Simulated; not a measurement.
# MnAu (Pm-3m): notebook

One crystal, MnAu, is run at these levels: PBE0; tasks: single point, equation of state.

Program: an electronic-structure code. These are calculated values, not measurements. Logs are shortened: lines on timing, memory, paths and dates and some standing lists are left out, and cuts for length are marked.

## (1) Starting point

It takes space group Pm-3m (No. 221, cubic). The conventional cell has a = 3.208 Å, b = 3.208 Å, c = 3.208 Å, α = 90.00°, β = 90.00°, γ = 90.00°. Au (site symmetry m-3m) is surrounded by 8 Mn at 2.78 Å. Around Mn (site symmetry m-3m) lie 8 Au at 2.78 Å.

The cell comes from a database or a generator and needn't be the stable form of this composition.

## (2) Single point, PBE0, collinear spin, ferromagnetic start, 15.51 Å³/atom (volume scaled by 0.94)

The input, input:

```
crystal:
  lattice:
    - [3.1422752455, 0.0, 0.0]
    - [0.0, 3.1422752455, 0.0]
    - [0.0, 0.0, 3.1422752455]
  atoms:
    - { symbol: Au, position: [0.0, 0.0, 0.0] }
    - { symbol: Mn, position: [0.5, 0.5, 0.5], spin: 4.0 }
hamiltonian:
  xc: pbe0
  pseudopotentials: { kind: paw }
magnetization:
  spin_polarized: true
kpoints:
  mp_grid: { grid: [6, 6, 6] }
scf:
  occupations: { method: fermi_dirac, width: 0.05 }
output:
  forces: true
  stress: true
  eigenvalues: true
```

Potentials or basis: built-in PAW.

Output:

```text
Warning: output.stress: scf.convergence.dr2_threshold = 1e-7 eV (the SCF's general default) is looser than the 2e-10 eV advised for a printed stress (1e-10 eV for each atom of the cell: 2). What an SCF threshold leaves in a stress goes as its square root, and in the free energy as the threshold itself, and one threshold admits the most on a small cell: of the crystals measured, under no hybrid functional and no lock of the moments, on runs that ended without the residual-converged pass, on stresses that held no estimate of that error, the worst erred by over 100 MPa in a component at 1e-7 eV an atom and by under 5 at 1e-10. Set scf.convergence.dr2_threshold to 2e-10 eV or tighter. The threshold is an SCF's pass mark: one that does not reach it within its budget of iterations ends unconverged, or closes short of it on a stop that the run arms, and scf.convergence.dr2_threshold's page says what that costs each kind of run
Warning: output.stress: scf.exx.energy_threshold = 1e-6 eV is looser than the 2e-8 eV advised for a stress under a hybrid functional (1e-8 eV for each atom of the cell: 2). Every SCF of the exchange loop can meet its threshold on dr2 while the loop round them stops early: no threshold on dr2 bounds what that leaves in the stress. Set scf.exx.energy_threshold to 2e-8 eV or tighter. The threshold is the loop's pass mark: a loop that does not reach it within its budget of cycles ends unconverged, and scf.exx.energy_threshold's page has the law
GPUs: using 1 of 1 available (devices: 1).
Engine: dft, x86_64-unknown-linux-gnu
Pseudopotentials: kind: paw
Pseudopotential: Au, paw, valence charge 19, recommended cutoff 420 eV (normal), Au.paw
Pseudopotential: Mn, paw, valence charge 15, recommended cutoff 420 eV (normal), Mn.paw
Functional definition: PBE0
  parameter a = 0.25
  parameter kappa = 0.804
  parameter beta = 0.06672455060314922
  exchange = (1 - a)*pbe_x(kappa = kappa, mu = beta*pi^2/3) + a*exact_x
  correlation = pbe_c(beta = beta)
device memory: the entry about to start is reckoned to put 0.9 GiB on a device that reports 61.1 GiB free (of which the cap on the GPU budget leaves the run 18.0 GiB)
GPU FFT provider: cuFFT
GPU libraries: cuBLAS 13.8.2, cuFFT 12.4.0, cuSOLVER 12.3.4
Crystal: 2 atoms, lattice volume = 31.026 Å³
Basis set: ecut = 420 eV, 619 PW (Γ), exchange–correlation on 48×48×48 points (8 copies of the dense FFT grid, shifted against one another)
Bands: 23, of which v1, the nominal top of the filled ones, is band 17 counted from 1 (16 counted from 0)
Symmetry: 48 space group operations
Space group: Pm-3m (ITA 221), of the structure as read, at distance tolerance 3.1e-5 Å
Magnetic group: BNS 221.92 (UNI 1594), of the structure as read, at distance tolerance 3.1e-5 Å
k-points: 20 of 216
Non-local potential: Au, projectors of the file, l = 0: 3, l = 1: 2, l = 2: 2, l = 3: 1
Non-local potential: Mn, projectors of the file, l = 0: 3, l = 1: 2, l = 2: 3, l = 3: 1
PAW form: soft (Blöchl's): semilocal exchange-correlation on the pseudo side does not see the compensation charge
PAW frozen core: Au, regenerated for the run's functional, and the local potential with it (the file was generated under x = pbe(κ = 0.804, μ = 0.2195149727645171), c = pbe(β = 0.06672455060314922))
PAW frozen core: Mn, regenerated for the run's functional, and the local potential with it (the file was generated under x = pbe(κ = 0.804, μ = 0.2195149727645171), c = pbe(β = 0.06672455060314922))
PAW one-centre angular grid: Au, 590 points (default); XC on 64 Gauss nodes
PAW one-centre angular grid: Mn, 590 points (default); XC on 64 Gauss nodes
Initial density: superposition of atomic densities (chi_scale 0.1, normalization cell, long waves kept (reshape's long-wave potential 0.00 eV rms))
Starting moments: Σ|m| = 4 μB on 1 of 2 sites
Initial wavefunctions: pseudopotential atomic-orbital guess
GPU buffer pool allocated for 13824 grid points (all kernels)
GPU transforms: local potential and band sums: pruned to the plane-wave sphere, on 24×24×24
Functional: x = pbe(κ = 0.804, μ = 0.2195149727645171), c = pbe(β = 0.06672455060314922), warm-up for x = 0.75 pbe(κ = 0.804, μ = 0.2195149727645171) + 0.25 exact, c = pbe(β = 0.06672455060314922)
SCF iter   1: F=—  HF=-17067.477913 eV  |F-HF|=—  |Δ(HF+E_count)|=         —  Δρ=5.88e-1 (↑2.44e-1 ↓5.88e-1)  dr2=2.64e2  dr2_m=1.38e1  M=0.460 μB ∫|m|=0.520 μB  β_m=0.30  ethr=1.00e-1  ⟨swp⟩=5.5  Hψ=2584  notcnv=0
preconditioner: auto → none  [metal: Δε(μ)=0.082 eV  Ē_g=9.384 eV  σ=0.050 eV  W_gap=0.37  n_scr=6 (ndim 8)  ℏωp=28.3 eV  f_vac=0.000  D(μ)=2.79/eV (n_scr^D=32)  sad-step TF]
SCF iter   2: F=—  HF=-17050.958749 eV  |F-HF|=—  |Δ(HF+E_count)|=    1.65e1  Δρ=1.85e-1 (↑1.85e-1 ↓1.20e-1)  dr2=2.02e1  dr2_m=3.64e-1  M=2.764 μB ∫|m|=2.803 μB  β_m=1.00  ethr=1.00e-1  ⟨swp⟩=4.0  Hψ=2400  notcnv=0  defer=3
iter 3 solved again at ethr=4.93e-3 eV; its pass at ethr=5.95e-2 eV (dr2=1.68e0 eV) is discarded
SCF iter   3: F=—  HF=-17047.974603 eV  |F-HF|=—  |Δ(HF+E_count)|=    2.98e0  Δρ=1.07e-1 (↑4.32e-2 ↓1.07e-1)  dr2=1.63e0  dr2_m=1.36e0  M=3.690 μB ∫|m|=3.750 μB  β_m=1.00  ethr=4.93e-3  ⟨swp⟩=2.6  Hψ=3903  notcnv=0  defer=6
[... 160 lines left out ...]
SCF iter   5: F=—  HF=-17048.198899 eV  |F-HF|=—  |Δ(HF+E_count)|=   8.74e-9  Δρ=1.31e-6 (↑1.31e-6 ↓7.17e-7)  dr2=1.48e-8  dr2_m=1.48e-10  M=4.510 μB ∫|m|=4.682 μB  β_m=0.52  ethr=7.03e-12  ⟨swp⟩=3.7  Hψ=2140  notcnv=0
SCF iter   6: F=—  HF=-17048.198899 eV  |F-HF|=—  |Δ(HF+E_count)|=   7.85e-8  Δρ=3.65e-6 (↑3.65e-6 ↓3.50e-6)  dr2=1.17e-9  dr2_m=3.50e-9  M=4.510 μB ∫|m|=4.682 μB  β_m=0.52  ethr=1.58e-12 (applied; sched 1.36e-12)  ⟨swp⟩=4.8  Hψ=2675  notcnv=0
SCF iter   7: F=-17048.198899 eV  HF=-17048.198899 eV  |F-HF|=1.82e-11  |Δ(HF+E_count)|=  6.33e-10  Δρ=4.31e-7 (↑4.31e-7 ↓3.45e-7)  dr2=9.63e-10  dr2_m=3.43e-11  M=4.510 μB ∫|m|=4.682 μB  ethr=1.21e-12 (applied; sched 1.00e-12)  ⟨swp⟩=3.1  Hψ=2065  notcnv=0
SCF 10 converged in 7 iterations: F = -17048.198899 eV  dr2 = 9.63e-10
  Residual-converged pass: ⟨swp⟩=1.5  Hψ=1057  notcnv=0  max |occ|·‖R‖ = 1.7e-6 eV (tolerance 1.7e-6 eV)  dr2=9.63e-10  dr2_m=3.43e-11  dr2_onsite=1.73e-11  max |Δocc| = 7.8e-14
hybrid outer 9: dexx = +2.148e-6 eV, tail = 1.78e-7 eV, Δε = 5.17e-2 eV (about 6.60e-3 eV left of the loop's levels)
GPU FFT provider: cuFFT
GPU libraries: cuBLAS 13.8.2, cuFFT 12.4.0, cuSOLVER 12.3.4
GPU buffer pool allocated for 13824 grid points (all kernels)
GPU transforms: local potential and band sums: pruned to the plane-wave sphere, on 24×24×24
Exchange kernel: α = 0.2500, full range, Wigner–Seitz truncation, v(0) = 12182.4271 eV·Å³, q-mesh 6×6×6, nearest image of the exchange supercell L = 18.85 Å, pair-density grid 15×15×15, without the augmentation charges, whose exchange is taken in its separable form by FFT convolution over the k-point mesh (sized by the pseudopotential files, 24×24×24 at the most), smooth part of the exact exchange by density-matrix convolution in up to 2.71 GiB of GPU memory as planned if the GPU has room (build and FFT work areas not counted)
Frozen-core exchange: fock
SCF iter   1: F=—  HF=-17048.198899 eV  |F-HF|=—  |Δ(HF+E_count)|=         —  Δρ=7.08e-7 (↑6.84e-7 ↓7.08e-7)  dr2=2.92e-11  dr2_m=1.32e-10  M=4.510 μB ∫|m|=4.682 μB  β_m=0.30  ethr=1.95e-10  ⟨swp⟩=3.4  Hψ=1940  notcnv=0
preconditioner: auto → none  [insulator: Δε(μ)=0.482 eV  Ē_g=12.707 eV  σ=0.050 eV  W_gap=0.67  n_scr=6 (ndim 8)  ℏωp=28.3 eV  f_vac=0.000  D(μ)=0.25/eV (n_scr^D=0)]
SCF iter   2: F=-17048.198899 eV  HF=-17048.198899 eV  |F-HF|=7.28e-12  |Δ(HF+E_count)|=  1.38e-10  Δρ=4.38e-7 (↑4.38e-7 ↓3.17e-7)  dr2=4.29e-11  dr2_m=2.85e-11  M=4.510 μB ∫|m|=4.682 μB  ethr=1.25e-12 (applied; sched 1.00e-12)  ⟨swp⟩=4.0  Hψ=2069  notcnv=0
SCF 11 converged in 2 iterations: F = -17048.198899 eV  dr2 = 4.29e-11
  Residual-converged pass: ⟨swp⟩=2.0  Hψ=1216  notcnv=0  max |occ|·‖R‖ = 1.7e-6 eV (tolerance 1.7e-6 eV)  dr2=4.29e-11  dr2_m=2.86e-11  dr2_onsite=1.19e-11  max |Δocc| = 1.6e-14
hybrid outer 10: dexx = +1.226e-10 eV, tail = 4.00e-10 eV, Δε = 5.53e-5 eV (about 5.67e-5 eV left of the loop's levels), ΔF = 8.89e-27 eV/Å (tail 4.93e-27)
this state was not tested for a lower state beside it, because the functional holds exact exchange (a hybrid, or Hartree-Fock), whose exchange loop this test does not read (fock_operator); the stability check (scf.self_checks: high) cannot read this state: a pseudopotential is PAW: the check reads norm-conserving sets alone
hybrid SCF converged: 10 outer / 59 inner (+14 warm-up), last move |dexx| = 1.23e-10 eV, tail = 4.00e-10 eV
Magnetization: 4.5097 μB (19.2549 up, 14.7451 down)
Absolute magnetization: 4.6834 μB (∫|ρ↑−ρ↓|, with the PAW one-centre terms)
Spin contamination: 0.1912 ħ² per cell (⟨S²⟩ above its minimum at these occupations)
Per-site moments (μB) at R_I (Å): [(0.08719370824133098, 1.1225322026679683), (4.3301690359303455, 1.1225322026679683)]
Free energy (F): -17048.198899 eV
Frozen-core exchange: fock
Harris-Foulkes:  -17048.198899 eV  (|F-HF|=7.28e-12)
Internal energy: -17048.197019 eV  (E = F + TS)
E sigma→0 (E₀):  -17048.197959 eV
Entropy (-TS):   -0.001880 eV (-0.940 meV/atom)
Fermi energy:    19.255902 eV
--- Per-component energies (eV) ---
  E_band       = -540.566861
  E_kinetic    = 906.938413
  E_local      = -3558.687429  (includes V_loc(G=0)·N_el)
  E_nonlocal   = 325.357701
  E_hartree    = 1491.032276
  E_xc         = -263.207515
  E_vxc        = -323.752754  (∫ρ·V_xc dr)
  E_exx        = -151.642216  (= α·E_x^exact, valence–valence)
  E_paw        = -10938.913823  (= ΣΔE_a)
  E_vpaw       = -569.204612  (= ΣTr[D̂ρ^β])
  E_aug_tail   = 0.001495  (compensation charges beyond the density's cutoff)
  E_ewald      = -4856.956760
  E_core_change = -2.119161  (= ΣΔE_core)
  E_smearing   = -0.001880  (= −TS)
  E_closure    = 0.000000  (closes the sum)
  Σ components = -17048.198899   (vs F -17048.198899, Δ=3.64e-12)
--- Forces (eV/Å), atoms counted from 1 ---
  atom   1  Au    -0.00000000    -0.00000000     0.00000000
  atom   2  Mn     0.00000000    -0.00000000     0.00000000
  max |Σ_I F_I| component: 8.89e-27 eV/Å
--- Stress (GPa, compression-positive) ---
       15.546804      -0.000000       0.000000
       -0.000000      15.546804       0.000000
        0.000000       0.000000      15.546804
  P = ⅓ Tr σ = 15.5468 GPa (155.468 kbar)
--- Band table (eV; the first three rows and the last of 40) ---
  k-point 0 ↑: bands = ["-92.3776", "-69.3909", "-42.5651", "-42.5651", "-42.5651", "-36.7421", "-36.7421", "-36.7421", "7.3627", "10.1017", "10.1017", "12.3155", "12.3155", "12.3155", "13.9647", "13.9647", "15.1221", "15.1221", "15.1221", "26.1255", "26.1255", "26.1255", "32.8945"]
  k-point 1 ↑: bands = ["-92.3774", "-69.3903", "-42.5767", "-42.5638", "-42.5638", "-36.7512", "-36.7421", "-36.7421", "7.9194", "10.3172", "10.4129", "12.3141", "12.3141", "12.4842", "13.7106", "14.0687", "14.6456", "14.6456", "14.9169", "23.4251", "27.2218", "27.2218", "33.1431"]
  k-point 2 ↑: bands = ["-92.3769", "-69.3892", "-42.5996", "-42.5607", "-42.5607", "-36.7693", "-36.7420", "-36.7420", "9.3191", "10.8958", "11.1669", "12.3749", "12.3749", "12.9529", "13.0540", "13.7646", "13.7646", "14.3756", "14.3973", "18.9557", "29.8883", "29.8883", "32.4860"]
  k-point 19 ↓: bands = ["-92.2538", "-63.4881", "-42.4387", "-42.4387", "-42.4387", "-30.4137", "-30.4137", "-30.4137", "11.2514", "11.2514", "11.2514", "14.5623", "14.5623", "17.5456", "17.5456", "17.5456", "23.4108", "23.7401", "23.7401", "27.5167", "27.9945", "27.9945", "27.9945"]
```

Run time: 56 s. Hardware: 1 × NVIDIA H100 80GB HBM3 with 2 threads of AMD EPYC 7R13 (Zen 3), shared host; peak memory 2.1 GiB.

Results:

* Free energy: -17048.1989 eV
* Pressure: 15.5 GPa
* Band gap on the k mesh: none (metal or under the smearing width)
* Net moment: 4.51 μB per cell
* Absolute moment: 4.68 μB per cell
* Site moments: Au +0.09; Mn +4.33 μB

Caveat: the magnetic or orbital state may not be the lowest; the PAW data sets come from PBE, with cores solved anew for the run's functional, which leaves a small shift of forces and pressure; the thresholds are loose for stress.

## (3) Single point, PBE0, collinear spin, ferromagnetic start, 15.84 Å³/atom (volume scaled by 0.96)

Edit input of step 2 so:

```diff
@@ -2,5 +2,5 @@
   lattice:
-    - [3.1422752455, 0.0, 0.0]
-    - [0.0, 3.1422752455, 0.0]
-    - [0.0, 0.0, 3.1422752455]
+    - [3.1644046735, 0.0, 0.0]
+    - [0.0, 3.1644046735, 0.0]
+    - [0.0, 0.0, 3.1644046735]
   atoms:
```

Potentials or basis: built-in PAW.

Wall time 40 s (1 × NVIDIA H100 80GB HBM3 with 2 threads of AMD EPYC 7R13 (Zen 3), shared host); peak memory 2.2 GiB.

Results (log left out):

```yaml
Free_energy: -17048.2550 eV
Pressure: 11.7 GPa
Band_gap_on_the_k_mesh: none (metal or under the smearing width)
Net_moment: 4.51 μB per cell
Absolute_moment: 4.70 μB per cell
Site_moments: Au +0.08; Mn +4.35 μB
```

Caveat: the magnetic or orbital state may not be the lowest; the PAW data sets come from PBE, with cores solved anew for the run's functional, which leaves a small shift of forces and pressure; the thresholds are loose for stress.

## (4) Single point, PBE0, collinear spin, ferromagnetic start, 16.17 Å³/atom (volume scaled by 0.98)

Edit input of step 3 so:

```diff
@@ -2,5 +2,5 @@
   lattice:
-    - [3.1644046735, 0.0, 0.0]
-    - [0.0, 3.1644046735, 0.0]
-    - [0.0, 0.0, 3.1644046735]
+    - [3.1862288437, 0.0, 0.0]
+    - [0.0, 3.1862288437, 0.0]
+    - [0.0, 0.0, 3.1862288437]
   atoms:
```

Run time: 38 s. Hardware: 1 × NVIDIA H100 80GB HBM3 with 2 threads of AMD EPYC 7R13 (Zen 3), shared host; peak memory 2.3 GiB.

It converged, with:

| Item | Value |
| --- | --- |
| Free energy | -17048.2962 eV |
| Pressure | 8.3 GPa |
| Band gap on the k mesh | none (metal or under the smearing width) |
| Net moment | 4.51 μB per cell |
| Absolute moment | 4.71 μB per cell |
| Site moments | Au +0.07; Mn +4.37 μB |

Caveat: the magnetic or orbital state may not be the lowest; the PAW data sets come from PBE, with cores solved anew for the run's functional, which leaves a small shift of forces and pressure; the thresholds are loose for stress.

## (5) Single point, PBE0, collinear spin, ferromagnetic start, 16.50 Å³/atom

Edit input of step 4 so:

```diff
@@ -2,5 +2,5 @@
   lattice:
-    - [3.1862288437, 0.0, 0.0]
-    - [0.0, 3.1862288437, 0.0]
-    - [0.0, 0.0, 3.1862288437]
+    - [3.20775807, 0.0, 0.0]
+    - [0.0, 3.20775807, 0.0]
+    - [0.0, 0.0, 3.20775807]
   atoms:
```

Run time: 41 s. Hardware: 1 × NVIDIA H100 80GB HBM3 with 2 threads of AMD EPYC 7R13 (Zen 3), shared host; peak memory 2.3 GiB.

It converged, with:

- Free energy: -17048.3245 eV
- Pressure: 5.3 GPa
- Band gap on the k mesh: none (metal or under the smearing width)
- Net moment: 4.51 μB per cell
- Absolute moment: 4.72 μB per cell
- Site moments: Au +0.06; Mn +4.39 μB

Caveat: the magnetic or orbital state may not be the lowest; the PAW data sets come from PBE, with cores solved anew for the run's functional, which leaves a small shift of forces and pressure; the thresholds are loose for stress.

## (6) Single point, PBE0, collinear spin, ferromagnetic start, 16.83 Å³/atom (volume scaled by 1.02)

Edit input of step 5 so:

```diff
@@ -2,5 +2,5 @@
   lattice:
-    - [3.20775807, 0.0, 0.0]
-    - [0.0, 3.20775807, 0.0]
-    - [0.0, 0.0, 3.20775807]
+    - [3.22900212, 0.0, 0.0]
+    - [0.0, 3.22900212, 0.0]
+    - [0.0, 0.0, 3.22900212]
   atoms:
```

Potentials or basis: built-in PAW.

Run time: 44 s. Hardware: 1 × NVIDIA H100 80GB HBM3 with 2 threads of AMD EPYC 7R13 (Zen 3), shared host; peak memory 2.3 GiB.

It converged, with:

```yaml
Free_energy: -17048.3409 eV
Pressure: 2.7 GPa
Band_gap_on_the_k_mesh: none (metal or under the smearing width)
Net_moment: 4.51 μB per cell
Absolute_moment: 4.73 μB per cell
Site_moments: Au +0.05; Mn +4.40 μB
```

Caveat: the magnetic or orbital state may not be the lowest; the PAW data sets come from PBE, with cores solved anew for the run's functional, which leaves a small shift of forces and pressure; the thresholds are loose for stress.

## (7) Single point, PBE0, collinear spin, ferromagnetic start, 17.16 Å³/atom (volume scaled by 1.04)

Edit input of step 6 so:

```diff
@@ -2,5 +2,5 @@
   lattice:
-    - [3.22900212, 0.0, 0.0]
-    - [0.0, 3.22900212, 0.0]
-    - [0.0, 0.0, 3.22900212]
+    - [3.2499702538, 0.0, 0.0]
+    - [0.0, 3.2499702538, 0.0]
+    - [0.0, 0.0, 3.2499702538]
   atoms:
@@ -21 +21,5 @@
   eigenvalues: true
+  write_density: true
+  write_potential: true
+  elf: true
+  volumetric_format: npy
```

Run time: 34 s. Hardware: 1 × NVIDIA H100 80GB HBM3 with 2 threads of AMD EPYC 7R13 (Zen 3), shared host; peak memory 2.3 GiB.

Results (log left out):

```
Free energy            : -17048.3470 eV
Pressure               : 0.3 GPa
Band gap on the k mesh : none (metal or under the smearing width)
Net moment             : 4.51 μB per cell
Absolute moment        : 4.75 μB per cell
Site moments           : Au +0.04; Mn +4.42 μB
```

Caveat: the magnetic or orbital state may not be the lowest; the PAW data sets come from PBE, with cores solved anew for the run's functional, which leaves a small shift of forces and pressure; the thresholds are loose for stress.

## (8) Single point, PBE0, collinear spin, ferromagnetic start, 17.49 Å³/atom (volume scaled by 1.06)

Edit input of step 7 so:

```diff
@@ -2,5 +2,5 @@
   lattice:
-    - [3.2499702538, 0.0, 0.0]
-    - [0.0, 3.2499702538, 0.0]
-    - [0.0, 0.0, 3.2499702538]
+    - [3.2706712594, 0.0, 0.0]
+    - [0.0, 3.2706712594, 0.0]
+    - [0.0, 0.0, 3.2706712594]
   atoms:
@@ -21,5 +21 @@
   eigenvalues: true
-  write_density: true
-  write_potential: true
-  elf: true
-  volumetric_format: npy
```

Wall time 46 s (1 × NVIDIA H100 80GB HBM3 with 2 threads of AMD EPYC 7R13 (Zen 3), shared host); peak memory 2.3 GiB.

It converged, with:

* Free energy: -17048.3440 eV
* Pressure: -1.8 GPa
* Band gap on the k mesh: none (metal or under the smearing width)
* Net moment: 4.51 μB per cell
* Absolute moment: 4.76 μB per cell
* Site moments: Au +0.03; Mn +4.44 μB

Caveat: the magnetic or orbital state may not be the lowest; the PAW data sets come from PBE, with cores solved anew for the run's functional, which leaves a small shift of forces and pressure; the thresholds are loose for stress.

## (9) Equation of state, PBE0, collinear spin, ferromagnetic start

Potentials or basis: built-in PAW.

This step only gathers the single runs of the series.

What came out:

```
Equilibrium volume                      : 17.21 Å³/atom
Bulk modulus                            : 114 GPa
Pressure derivative of the bulk modulus : 5.2
```

Energy against volume, from the lowest point:
```
volume (Å³/atom)  energy (meV/atom)
          15.513              74.05
          15.843              46.01
          16.173              25.38
          16.503              11.25
          16.834               3.04
          17.164               0.00
          17.494               1.51
```

Caveat: the magnetic or orbital state may not be the lowest; the PAW data sets were made with another functional, which shifts forces and pressure a little. Spin-orbit coupling is left out, which matters for the levels of Au.
